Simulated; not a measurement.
**Property card for Sr2IN**

Level of theory: DFT r2SCAN, scalar-relativistic, plane waves, PAW.

Cutoff 500 eV; k points 9×9×9 on the computed 4-atom cell (Γ-centred); Gaussian smearing, width 0.02 eV; no spin polarisation.

The structure is relaxed at this level of theory with its symmetry kept. Whether it is the stable form of this composition wasn't checked.

The structure is trigonal, space group R-3m (No. 166). Conventional cell: a = 4.016 Å, b = 4.016 Å, c = 23.240 Å, α = 90.00°, β = 90.00°, γ = 120.00°. Sr (site symmetry 3m) is surrounded by 3 N at 2.66 Å. I (site symmetry -3m) has 6 Sr at 3.45 Å as nearest neighbours. Around N (site symmetry -3m) lie 6 Sr at 2.66 Å.

* Volume per atom: 27.05 Å³
* Formation energy from the elements' standard states (uncorrected): -1.306 eV/atom
* Generalised Kohn–Sham band gap: 2.26 eV, direct at F
* Löwdin character of the top 1 eV of the valence band: N 2p 80 %, unprojected 9 %
* Electron masses at the edge by Cartesian direction of the standard setting (m_e; degenerate bands sorted by energy; no spin-orbit coupling): x: 0.58; y: 0.41; z: 0.57
* Hole masses at the edge by Cartesian direction of the standard setting (m_e; degenerate bands sorted by energy; no spin-orbit coupling): x: 1.7; y: 4.1; z: 7.2
* Bulk modulus: 46 GPa
* Its pressure derivative: 4.5
* Bader charges (e): Sr (2 in the cell) 1.42, I (1 in the cell) -0.82, N (1 in the cell) -2.02

Spin-orbit coupling is left out, which matters for the bands of heavy elements.

Timing: 10 of the runs behind this needed 7.4 s to 2.8 min of wall time each (median 2.3 min), on one thread of Intel Xeon Platinum 8259CL (Skylake/Cascade Lake), where recorded. For example: r2SCAN cell relaxation, 2.4 min; r2SCAN fixed-volume relaxation (4 runs), 2.3 to 2.8 min each; r2SCAN single point, 2.8 min. This isn't a like-for-like benchmark. Some hosts were shared, so the times are rough. The program was a development build.
